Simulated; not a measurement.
## Calculated coordination and 9Be quadrupole coupling for BeH2

Cell: a computed structure from the Materials Project (it need not be an observed phase), taken as it stands.

Space group Ibam (No. 72); a = 4.1016, b = 8.9605, c = 7.6358 Å.

| site | Wyckoff | site symmetry | x | y | z |
| --- | --- | --- | --- | --- | --- |
| Be1 | 4b | 222 | 0.5000 | 0.0000 | 0.2500 |
| Be3 | 8j | ..m | 0.6218 | 0.1686 | 0.0000 |
| H7 | 16k | 1 | 0.2252 | 0.4115 | 0.1517 |
| H11 | 8j | ..m | 0.2245 | 0.6885 | 0.0000 |

One atom of each set is listed; the run and its k-mesh use a cell of 18 atoms with edges of 6.23, 6.23, 6.23 Å.

The numbers come from a DFT calculation (PBE, plane waves and PAW, scalar-relativistic, 420 eV cutoff, Γ-centred 8×8×8 k-points, Fermi–Dirac smearing 0.02 eV).

Q(9Be) = 52.88 mb.

Question: Order the Be environments from the weakest to the strongest quadrupole coupling.
A. Be1: 4 H at 1.43 Å
B. Be3: 4 H at 1.43 Å; also 1 H at 2.69 Å

Answer: B (0.054 MHz, η = 0.91), A (0.073 MHz, η = 0.17).

Cost: the run behind this (18 atoms in its input) took 22 s of wall time on one thread of Arm Neoverse V2. The command was `dft run input.yaml --threads 1 --pin off --max-ram 2560MiB --backend cpu --events-out ev --progress --plain --runs-dir out`. The host was shared, so the time is rough. The program was a development build.
